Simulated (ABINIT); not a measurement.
Runs of ABINIT 10.8.3 (patched build) on TlCl. It takes space group Pm-3m (No. 221, cubic). Conventional cell: a = 3.834 Å, b = 3.834 Å, c = 3.834 Å, α = 90.00°, β = 90.00°, γ = 90.00°. Tl (site symmetry m-3m) is surrounded by 8 Cl at 3.32 Å. Around Cl (site symmetry m-3m) lie 8 Tl at 3.32 Å. 

| task | level | potentials or basis | k mesh | cutoff (eV) | fine-grid cutoff | pressure (GPa) | V0 of scaled cells (Å³/atom) | B0 (GPa) |
| --- | --- | --- | --- | --- | --- | --- | --- | --- |
| equation of state | PBEsol | JTH PAW PBE v2.0 | 7 × 7 × 7 | 544 | 1088.46 eV | - | 26.67 | 29 |
| band structure | revPBE | JTH PAW PBE v2.0 | 7 × 7 × 7 | 680 | 1278.94 eV | (b) | - | - |
| single point | LDA | JTH PAW LDA v2.0 | 9 × 9 × 9 | 680 | 1278.94 eV | -3.5 | - | - |
| equation of state | PBE | JTH PAW PBE v2.0 | 7 × 7 × 7 | 680 | 1278.94 eV | - | (a) | 23 |

Alike in all rows: no spin polarisation; cell as given; smearing fermi-dirac 0.05 eV.

Task: Estimate the missing entries.

Result: (a) 29.58; (b) 2.6.

Caveats: pressures at fixed basis lie under the slope of the energies (some runs); the PAW data sets were made with another functional, which shifts forces and pressure a little (some runs).

Wall-clock times with 2 atoms in the input: LDA single point, 59 s; revPBE band structure, 73 s; PBEsol equation of state, 2.2 min; PBE equation of state, 2.4 min. They ran on one thread of Intel Xeon Platinum 8375C (Ice Lake). Launch command: `abinit run.abi > log 2>&1`. This isn't a like-for-like benchmark. The hosts were shared with other jobs.
